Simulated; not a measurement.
A run of the program is set up as follows.

File input.yaml:

```yaml
crystal:
  lattice:
    - [4.455390466, 0.0, 0.0]
    - [-2.227695233, 3.8584813274, 0.0]
    - [0.0, 0.0, 6.21667]
  atoms:
    - { symbol: Ba, position: [0.6666666667, 0.3333333333, 0.75] }
    - { symbol: Ba, position: [0.3333333333, 0.6666666667, 0.25] }
    - { symbol: F, position: [0.3333333333, 0.6666666667, 0.75] }
    - { symbol: F, position: [0.6666666667, 0.3333333333, 0.25] }
    - { symbol: F, position: [0.0, 0.0, 0.0] }
    - { symbol: F, position: [0.0, 0.0, 0.5] }
hamiltonian:
  xc: pbe
  pseudopotentials: { kind: paw }
kpoints:
  mp_grid: { grid: [7, 7, 5] }
scf:
  occupations: { method: fermi_dirac, width: 0.05 }
output:
  forces: true
  stress: true
  eigenvalues: true
  write_density: true
  write_potential: true
  elf: true
  volumetric_format: npy
```

Potentials or basis: built-in PAW.

The run is started by

```console
$ dft run input.yaml --threads 2 --pin off --max-ram 5120MiB --backend cpu --events-out ev --progress --plain --runs-dir out
```

Problem. Estimate the pressure.

Solution. -0.9 GPa.

Problem. Estimate the band gap on the k mesh.

Solution. 5.98 eV, direct.

Stress tensor (GPa, compression positive):
```
-1.38  0.00  0.00
 0.00 -1.38  0.00
 0.00  0.00 -0.08
```

Caveat: odd divisions of the mesh miss points on the zone boundary, where band edges often lie, so the gap on the mesh can be too wide; the pressure holds a Pulay correction of +0.4 GPa for the finite cutoff; spin-orbit coupling is left out, which moves the levels of the heavy elements. A k mesh can miss the band edges.

Run time: the PBE single point behind this (6 atoms in its input) took 4.7 s (wall time) on 2 threads of Arm Neoverse V1, with a peak memory of 0.39 GiB. The host was shared, so the time is rough. The program was a development build.
